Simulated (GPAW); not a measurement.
# CdTe (P6_3mc) in GPAW: single point with LDA

Aim: the single point of CdTe with LDA.

Program: GPAW 26.7.0. These are calculated values, not measurements. Logs are shortened: lines on timing, memory, paths and dates and some standing lists are left out, and cuts for length are marked. The log counts tension as positive stress, the text compression.

## (1) The structure

The structure is hexagonal, space group P6_3mc (No. 186). Conventional cell: a = 4.633 Å, b = 4.633 Å, c = 7.602 Å, α = 90.00°, β = 90.00°, γ = 120.00°. Te (site symmetry 3m) is surrounded by 4 Cd at 2.84 to 2.85 Å. Around Cd (site symmetry 3m) lie 4 Te at 2.84 to 2.85 Å.

Measurements of this composition are mostly on another form, of space group No. 216.

## (2) Single point, LDA

run.py reads:

```python
from ase import Atoms
from ase.dft.bandgap import bandgap
from ase.io import write
from ase.units import GPa
from gpaw import GPAW, PW

atoms = Atoms(['Te', 'Te', 'Cd', 'Cd'],
              cell=[[4.6332671542, 0.0, 0.0],
                    [-2.3166335771, 4.012527058, 0.0],
                    [0.0, 0.0, 7.60243218]],
              scaled_positions=[[0.6666666667, 0.3333333333, 0.87463544],
                                [0.3333333333, 0.6666666667, 0.37463544],
                                [0.6666666667, 0.3333333333, 0.50036456],
                                [0.3333333333, 0.6666666667, 0.00036456]],
              pbc=True)

calc = GPAW(mode=PW(450),
            xc='LDA',
            kpts={'size': (6, 6, 3), 'gamma': True},
            occupations={'name': 'fermi-dirac', 'width': 0.05},
            nbands=31,
            maxiter=120,
            txt='gpaw.txt')
atoms.calc = calc
energy = atoms.get_potential_energy()
forces = atoms.get_forces()
stress = atoms.get_stress()
calc.write('gs.gpw')
write('result.traj', atoms)
print(f'Energy: {energy:.6f} eV')
print('Forces (eV/A):')
print(forces.round(4))
print('Stress (GPa):', (stress / GPa).round(3))
print('Fermi level:', round(calc.get_fermi_level(), 4), 'eV')
print(f'Gap: {bandgap(calc)[0]:.4f} eV, direct: {bandgap(calc, direct=True)[0]:.4f} eV')
```

Potentials or basis: the program's PAW data sets (release 1.2.1) made for this functional, pw.

On the command line:

```
$ OMP_NUM_THREADS=1 python run.py
```

gpaw.txt:

```text
__  _  _
 | _ |_)|_||  |
 |__||  | ||/\| - 26.7.0

Input parameters:
  mode=PW(ecut=450.00000000000006),
  kpts=MonkhorstPack(size=(6, 6, 3), gamma=True),
  maxiter=120,
  nbands=31,
  occupations=Occupations(name='fermi-dirac', width=0.05),
  xc=XC(name='LDA')

Diagonalizing LCAO Hamiltonian
Converting LCAO to pw mode

             Te

        Te   Cd

        Cd

Atoms  # Å, Bohr magnetons
|   | symbol |         x |        y |        z |    initial magnetic moments |
|---|--------|-----------|----------|----------|-----------------------------|
| 0 |     Te |  2.316634 | 1.337509 | 6.649357 | ( 0.0000,  0.0000,  0.0000) |
| 1 |     Te | -0.000000 | 2.675018 | 2.848141 | ( 0.0000,  0.0000,  0.0000) |
| 2 |     Cd |  2.316634 | 1.337509 | 3.803988 | ( 0.0000,  0.0000,  0.0000) |
| 3 |     Cd | -0.000000 | 2.675018 | 0.002772 | ( 0.0000,  0.0000,  0.0000) |

Unit cell  # Å
| periodic |         x |        y |        z |  lengths |     angles |
|----------|-----------|----------|----------|----------|------------|
|      yes |  4.633267 | 0.000000 | 0.000000 | 4.633267 |  90.000000 |
|      yes | -2.316634 | 4.012527 | 0.000000 | 4.633267 |  90.000000 |
|      yes |  0.000000 | 0.000000 | 7.602432 | 7.602432 | 120.000000 |

Number of symmetries: 6
Symmetry operations  # r_c * U_cc + t_c -> r_c
|   | kind |            matrix            |
|---|------|------------------------------|
| 0 |  σ   |  1, 1, 0,  0,-1, 0,  0, 0, 1 |
| 1 |  E   |  1, 0, 0,  0, 1, 0,  0, 0, 1 |
| 2 |  C3  |  0, 1, 0, -1,-1, 0,  0, 0, 1 |
| 3 |  σ   |  0,-1, 0, -1, 0, 0,  0, 0, 1 |
| 4 |  σ   | -1, 0, 0,  1, 1, 0,  0, 0, 1 |
| 5 |  C3  | -1,-1, 0,  1, 0, 0,  0, 0, 1 |

BZ-sampling:
  Number of BZ points: 108
  Number of IBZ points: 17

  Monkhorst-Pack size: [6, 6, 3]
  Monkhorst-Pack shift: [0.08333333333333333, 0.08333333333333333, 0.0]

K-points  # in reciprocal-cell coordinates
|     |                                coordinates |     weight |
|-----|--------------------------------------------|------------|
|   0 | (  0.00000000,   0.00000000,   0.00000000) | 0.00925926 |
|   1 | (  0.00000000,   0.00000000,   0.33333333) | 0.01851852 |
|   2 | (  0.16666667,   0.00000000,  -0.33333333) | 0.05555556 |
|   3 | (  0.16666667,   0.00000000,   0.00000000) | 0.05555556 |
|   4 | (  0.16666667,   0.00000000,   0.33333333) | 0.05555556 |
|   5 | (  0.33333333,  -0.16666667,   0.00000000) | 0.05555556 |
|   6 | (  0.33333333,  -0.16666667,   0.33333333) | 0.11111111 |
|   7 | (  0.33333333,   0.00000000,  -0.33333333) | 0.05555556 |
|   8 | (  0.33333333,   0.00000000,   0.00000000) | 0.05555556 |
|   9 | (  0.33333333,   0.00000000,   0.33333333) | 0.05555556 |
| ... |                                            |            |
|  16 | (  0.50000000,   0.50000000,   0.33333333) | 0.05555556 |

Plane wave coefficients: 3075
Cutoff: 450.00000000000006 eV

Spin-components: 1 (collinear spins)
Bands:           31
Projectors:      22
Spin-degeneracy: 2
Datatype:        complex128

Parallelization:
  kpt:    1
  domain: 1
  band:   1

Density:
  Valence electrons: 36.0
  Components: 1
  Grid points: [24 24 40]
  Charge: 0.0  # |e|

Potential:
  Grid points: [24 24 40]

species:
  Te:
    name:    Tellurium
    Z:       52.0
    valence: 6
    core:    46
    charge:  0.0  # [|e|]
    compensation charges:
      type: gauss
      rc: 0.36  # [Å]
      lmax: 2
    cutoffs:
      filter: 2.09  # [Å]
      core: 3.17  # [Å]
    projectors
    | kind |    occ | energy [eV] | rcut [Å] |
    |------|--------|-------------|----------|
    |   5s |  2.000 |     -15.337 |    1.180 |
    |   5p |  4.000 |      -6.113 |    1.196 |
    |    s |        |      11.875 |    1.180 |
    |    p |        |      21.098 |    1.196 |
    |    d |        |       0.000 |    1.238 |

    Using partial waves for Te as LCAO basis

  Cd:
    name:    Cadmium
    Z:       48.0
    valence: 12
    core:    36
    charge:  0.0  # [|e|]
    compensation charges:
      type: gauss
      rc: 0.38  # [Å]
      lmax: 2
    cutoffs:
      filter: 2.12  # [Å]
      core: 2.62  # [Å]
    projectors
    | kind |    occ | energy [eV] | rcut [Å] |
    |------|--------|-------------|----------|
    |   5s |  2.000 |      -5.950 |    1.191 |
    |   5p |  0.000 |      -1.328 |    1.228 |
    |   4d | 10.000 |     -11.904 |    1.164 |
    |    s |        |      21.261 |    1.191 |
    |    p |        |      25.883 |    1.228 |
    |    d |        |      15.307 |    1.164 |

    Using partial waves for Cd as LCAO basis

Reference energy: -673346.925590  # eV

eigensolver:
  PPCG
  Converge bands: occupied
  niter=2

density mixing:
  MSR1-Mixer
  Pratt-step length: 0.05
  Maximum mixing coefficient: 0.75
  Old densities: 10
  SVD Regularization: 0.005
  Good broyden scale: 1.0
  Trust region scale: 1.0
  Backstep threshold: 4.0
  History deletion threshold: 6.0
  Fourier metric: weight=20.0, sigma=0.015

occupation numbers:
  Fermi-Dirac:
    width: 0.0500  # eV

poisson solver:
  ecut: 3600.0000000000005  # eV

xc functional:
  name: None

convergence criteria:
- Maximum [total energy] change in last 3 cyles: 0.0005 eV / valence electron
- Maximum integral of absolute [dens]ity change: 0.0001 electrons / valence electron
- Maximum integral of absolute [eigenst]ate change: 4e-08 eV^2 / valence electron
maximum number of iterations: 120

SCF iterations
|iter     | |      energy | eigst |  dens |
|---------|-|-------------|-------|-------|
|iter:   1| |  -12.936852 | -0.44 |       |
|iter:   2| |  -12.845962 | -2.34 | -1.27 |
|iter:   3| |  -12.484177 | -1.63 | -1.32 |
|iter:   4| |  -12.473831 | -3.39 | -1.80 |
|iter:   5| |  -12.471618c| -3.72 | -2.28 |
|iter:   6| |  -12.471617c| -5.45 | -2.98 |
|iter:   7| |  -12.471620c| -6.67 | -3.53 |
|iter:   8| |  -12.471619c| -7.17 | -4.10c|
|iter:   9| |  -12.471619c| -7.69c| -4.80c|

Converged in 9 steps
Energy contributions relative to reference atoms: (reference = -673346.925590)

Energy contributions:
  Kinetic:          24.358675
  Coulomb:         -23.055611
  Zero:              0.493641
  External:          0.000000
  Xc:              -14.268220
  Entropy:          -0.000207
  Spinorbit:         0.000000
  ----------------------------
  Free energy:     -12.471723
  Extrapolated:    -12.471619

dipole moment: (-0.000074, -0.000136, -20.001022)  # |e|*Ang

Fermi level: 3.295
Eigenvalues  # (at kpt = [0.000, 0.000, 0.000])
| band index |      eig [eV] | occ [0-2] |
|------------|---------------|-----------|
|          0 |        -8.021 |     2.000 |
|        ... |               |           |
|         10 |        -4.810 |     2.000 |
|         11 |        -4.516 |     2.000 |
|         12 |        -1.265 |     2.000 |
|         13 |         2.298 |     2.000 |
|         14 |         2.298 |     2.000 |
|         15 |         2.981 |     1.996 |
[... 8 lines left out ...]
|         24 |         8.684 |     0.000 |
|         25 |        10.096 |     0.000 |
|        ... |               |           |
|         30 |        11.932 |     0.000 |

Gap: 0.434 eV
Transition (v -> c):
  (s=0, k=0, n=17, [0.00, 0.00, 0.00]) -> (s=0, k=0, n=18, [0.00, 0.00, 0.00])
No difference between direct/indirect transitions

Forces  # eV/Ang
|        x |        y |        z |
|----------|----------|----------|
|  0.00000 |  0.00000 |  0.00826 |  # Te   0
| -0.00000 | -0.00000 |  0.00818 |  # Te   1
|  0.00000 |  0.00000 | -0.00844 |  # Cd   2
| -0.00000 | -0.00000 | -0.00801 |  # Cd   3

Stress tensor  # eV/Ang^3
|         x |         y |         z |
|-----------|-----------|-----------|
|  0.023324 | -0.000000 | -0.000000 |
| -0.000000 |  0.023324 |  0.000000 |
| -0.000000 |  0.000000 |  0.023478 |

# Writing to gs.gpw (mode='')
```

stdout:

```text
Energy: -12.471619 eV
Forces (eV/A):
[[ 0.      0.      0.0083]
 [-0.     -0.      0.0082]
 [ 0.      0.     -0.0084]
 [-0.     -0.     -0.008 ]]
Stress (GPa): [ 3.737  3.737  3.762  0.    -0.    -0.   ]
Fermi level: 3.295 eV
Gap: 0.4337 eV, direct: 0.4337 eV
```

Wall time 25 s (1 thread of Arm Neoverse V2, shared host); peak memory 0.19 GiB.

Results:

```
Free energy            : -12.4717 eV
Pressure               : -3.7 GPa
Largest force          : 0.008 eV/Å
Band gap on the k mesh : 0.43 eV, direct
```

Forces on the atoms (eV/Å):
```
Te   0.000  0.000  0.008
Te   0.000  0.000  0.008
Cd   0.000  0.000 -0.008
Cd   0.000  0.000 -0.008
```

Levels at points of the mesh, in eV from the valence-band top:
```tsv
k point	band 14	band 15	band 16	band 17	band 18	band 19	band 20	band 21	band 22	band 23
(0.00, 0.00, 0.00)	-0.76	-0.76	-0.07	0.00	0.00	0.43	1.44	4.46	4.46	4.67
(0.50, 0.50, 0.00)	-3.72	-2.60	-1.78	-1.37	-0.75	2.34	2.46	3.99	5.12	5.34
```

Caveat: the cutoff is short for stress and forces, so pressures can be off by a GPa or more; spin-orbit coupling is left out, which moves the levels of the heavy elements.
